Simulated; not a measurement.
Runs of the program on ZrS2. It takes space group P-3m1 (No. 164, trigonal). Conventional cell: a = 3.691 Å, b = 3.691 Å, c = 6.041 Å, α = 90.00°, β = 90.00°, γ = 120.00°. Zr (site symmetry -3m) is surrounded by 6 S at 2.57 Å. S (site symmetry 3m) has 3 Zr at 2.57 Å as nearest neighbours. The cell is a database's computed one.

```csv
task,level,cell,k mesh,cutoff (eV),smearing,atoms under strain,points for each segment of the path,mesh quality,gap on the mesh (eV),pressure (GPa),relaxed volume (Å³/atom),largest force (eV/Å)
relaxation of cell and atoms,RPBE+D3(BJ),relaxed,8 × 8 × 5,420,fermi-dirac 0.05 eV,-,-,not flagged,(c),0.0,17.69,-
relaxation of cell and atoms,revPBE+D4,relaxed,8 × 8 × 5,420,fermi-dirac 0.05 eV,-,-,not flagged,0.72,0.0,21.78,-
elastic constants,LDA,as given,6 × 6 × 4,420,fixed,relaxed,-,not flagged,1.01,-3.0,-,-
band structure,r2SCAN50,as given,4 × 4 × 3,500,fermi-dirac 0.05 eV,-,4,coarse,(b),-1.4,-,(a)
relaxation of cell and atoms,BLYP+D3(BJ),relaxed,8 × 8 × 5,420,fermi-dirac 0.05 eV,-,-,not flagged,0.59,0.0,21.48,0.01
```

Alike in all rows: potentials or basis built-in PAW; no spin polarisation.

Problem. Estimate the missing entries.

Solution. (a) 0.31; (b) 4.35; (c) none.

Caveats: some runs use coarse meshes; the PAW data sets come from PBE, with cores solved anew for the run's functional, which leaves a small shift of forces and pressure; the plane-wave basis is chosen anew once the cell has moved, so the energies of steps on either side of that aren't comparable (some runs); odd divisions of the mesh miss points on the zone boundary, where band edges often lie, so the gap on the mesh can be too wide (some runs); the volume moved by over 15 % (some runs); the cell is more than 3 GPa from zero pressure, which shifts response properties (some runs); the k mesh misses the band edges, so the gap on the mesh is wider than the one along the path (some runs); the thresholds are loose for stress (some runs).

A k mesh can miss the band edges, and the runs leave out spin-orbit coupling on Zr.

Runs at the PBE level aren't shown here.

Wall times with 3 atoms in the input: BLYP+D3(BJ) cell relaxation, 21 s; revPBE+D4 cell relaxation, 26 s; RPBE+D3(BJ) cell relaxation, 36 s; LDA elastic-constant run, 68 s; r2SCAN50 band structure, 6.2 min. They ran on 2 threads of Intel Xeon at 2.5 GHz (Skylake/Cascade Lake). Launch command: `dft run input.yaml --threads 2 --pin off --max-ram 5632MiB --backend cpu --events-out ev --progress --plain --runs-dir out`. Each time covers all that its run computed. The hosts were shared, and the program was a development build.
